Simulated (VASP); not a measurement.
Wanted: the native input for a VASP 6.6.1 run.

| Quantity | Value |
| --- | --- |
| Task | single point |
| Functional | PBE |
| Potentials or basis | VASP PAW PBE potentials, release 64 (Al, P) |
| Cutoff | 520 eV |
| k mesh | 8 × 8 × 8 |
| Occupations | gaussian, width 0.05 eV |
| Spin | no spin polarisation |
| Dipole correction | no |
| Further INCAR settings | ALGO = Normal; EDIFF = 1e-06; NBANDS = 11 |

The structure of AlP lies in POSCAR:

```
AlP
1.0
    0.0000000000      2.8617750000      2.6573625000
    2.8617750000      0.0000000000      2.6573625000
    2.8617750000      2.8617750000      0.0000000000
Al P
1 1
Direct
    0.0000000000      0.0000000000      0.0000000000
    0.7500000000      0.7500000000      0.7500000000
```

Measurements of this composition are mostly on another form, of space group No. 216.

The cell isn't the ideal one: strain +0.050 along x and y, -0.025 along z, atoms carried along.

These files were run (other wordings do the same):

INCAR

```
PREC     = Accurate       # precision mode
ENCUT    = 520            # plane-wave cutoff, eV
EDIFF    = 1E-6           # SCF threshold, eV
ISMEAR   = 0              # smearing method
SIGMA    = 0.05           # smearing width, eV
LREAL    = F              # projectors in reciprocal space
LASPH    = T              # aspherical terms in the spheres
NELM     = 100            # most SCF steps
ALGO     = Normal         # electronic algorithm
ISIF     = 2              # what is computed and relaxed
LWAVE    = F              # write WAVECAR
LCHARG   = T              # write CHGCAR
GGA      = PE             # functional
LELF     = T              # ELF
LVHAR    = T            
NBANDS   = 11             # bands
```

KPOINTS

```
Automatic mesh
0
Gamma
  8 8 8
```

Potentials or basis: VASP PAW PBE potentials, release 64 (Al, P).

Run with:

```bash
$ cat potpaw_PBE.64/Al/POTCAR potpaw_PBE.64/P/POTCAR > POTCAR
$ mpirun -np 1 vasp_std > vasp.out
```

Results of the run:

* Pressure: -3.4 GPa
* Band gap on the k mesh: 1.28 eV, indirect (least direct gap 2.49 eV)

Wall time 23 s on 1 thread of Intel(R) Xeon(R) Platinum 8259CL CPU @ 2.50GHz (Skylake/Cascade Lake), on a shared host, peak memory 0.17 GiB.
